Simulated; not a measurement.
# Calculated with an electronic-structure code: ScCuS$_{2}$, relaxation

Run with:

```bash
dft run input.yaml --threads 2 --pin off --max-ram 3584MiB --backend cpu --events-out ev --progress --plain --runs-dir out
```

Input:

```yaml
crystal:
  lattice:
    - [3.7233304, 0.0, 0.0]
    - [-3.7233304, 6.44899215, 0.0]
    - [0.0, 0.0, 6.08171557]
  atoms:
    - { symbol: S, position: [0.3333, 0.33335, 0.776] }
    - { symbol: S, position: [0.3333, 0.83335, 0.776] }
    - { symbol: S, position: [0.6667, 0.16665, 0.2542] }
    - { symbol: S, position: [0.6667, 0.66665, 0.2542] }
    - { symbol: Cu, position: [0.3333, 0.33335, 0.4126] }
    - { symbol: Cu, position: [0.3333, 0.83335, 0.4126] }
    - { symbol: Sc, position: [0.0, 0.0, 0.0] }
    - { symbol: Sc, position: [0.0, 0.5, 0.0] }
  symmetry: { tolerance: 0.0003 }
kpoints:
  mp_grid: { grid: [6, 3, 3], shift: [0, 0, 0] }
magnetization:
  spin_polarized: false
scf:
  occupations: { method: cold, width: 0.0442 }
  lower_state_search: "off"
hamiltonian:
  pseudopotentials: { kind: paw }
  xc: r2scan
  hubbard: { projectors: atomic, sites: [{ species: Cu, l: d, u_eff: 4.87 }] }
basis:
  ecutwfc: 500
  fft_grid_basis: typed
relax:
  max_steps: 80
  cell: { p_target: 0.0 }
  f_tol: 0.03
output:
  forces: true
  stress: true
  eigenvalues: true
  bader: true
  populations: true
  elf: true
  write_potential: true
  volumetric_format: npy
  dos:
    e_range: [-12, 8]
    de: 0.05
    projected: { site_lists: { Cu: [Cu], S: [S], Sc: [Sc] } }
checkpoint:
  read: saved_state
```

Origin of the cell: a database entry, scaled a little.

The saved state is a converged single point of the same cell.

Steps («new basis» is an SCF on plane waves selected anew at the same cell):

```json
{"step": "1", "ΔF (meV/atom)": "0.0", "max force component (eV/Å)": "0.369", "P (GPa)": "0.38", "volume (Å³)": "146.03", "SCF iterations": "7", "step was": "accepted"}
{"step": "2", "ΔF (meV/atom)": "-1.2", "max force component (eV/Å)": "0.212", "P (GPa)": "0.48", "volume (Å³)": "146.20", "SCF iterations": "7", "step was": "accepted"}
{"step": "3", "ΔF (meV/atom)": "-2.1", "max force component (eV/Å)": "0.139", "P (GPa)": "0.15", "volume (Å³)": "146.61", "SCF iterations": "6", "step was": "accepted"}
{"step": "4", "ΔF (meV/atom)": "-2.1", "max force component (eV/Å)": "0.163", "P (GPa)": "0.23", "volume (Å³)": "146.20", "SCF iterations": "7", "step was": "rejected"}
{"step": "5", "ΔF (meV/atom)": "-2.6", "max force component (eV/Å)": "0.027", "P (GPa)": "0.02", "volume (Å³)": "146.68", "SCF iterations": "11", "step was": "accepted"}
{"step": "6", "ΔF (meV/atom)": "-2.6", "max force component (eV/Å)": "0.004", "P (GPa)": "-0.01", "volume (Å³)": "146.66", "SCF iterations": "8", "step was": "accepted"}
{"step": "7", "ΔF (meV/atom)": "-2.7", "max force component (eV/Å)": "0.004", "P (GPa)": "0.00", "volume (Å³)": "146.66", "SCF iterations": "6", "step was": "new basis"}
```

The starting structure.

Space group P3m1 (No. 156); the run's cell has a = 3.723 Å, b = 7.447 Å, c = 6.082 Å, α = 90.00°, β = 90.00°, γ = 120.00°. Shortest distances: Cu–S 2.21 Å, S–Sc 2.54 Å, Cu–Sc 3.30 Å.

The relaxed structure.

Space group P3m1 (No. 156); the run's cell has a = 3.742 Å, b = 7.485 Å, c = 6.046 Å, α = 90.00°, β = 90.00°, γ = 120.00°. Shortest distances: Cu–S 2.26 Å, S–Sc 2.54 Å, Cu–Sc 3.26 Å, S–S 3.60 Å.

```
CELL_PARAMETERS angstrom
3.74250 0.00000 0.00000
-3.74250 6.48219 -0.00001
0.00000 -0.00001 6.04563
ATOMIC_POSITIONS crystal
S 0.33334 0.33334 0.78000
S 0.33334 0.83334 0.78000
S 0.66667 0.16667 0.25603
S 0.66667 0.66667 0.25603
Cu 0.33334 0.33334 0.40549
Cu 0.33334 0.83334 0.40549
Sc 0.00000 0.00000 0.00127
Sc 0.00000 0.50000 0.00127
```

```yaml
Free_energy_lowered_by: 2.7 meV/atom
Volume_change: 0.43 %
Final_pressure: 0.00 GPa
Relaxation_steps_listed: 7
```

Caveats: the relaxation held the start's symmetry, so the end may be a saddle point.

It ran for 190 s of wall time on 2 CPU thread(s) of a shared host, from a saved density.
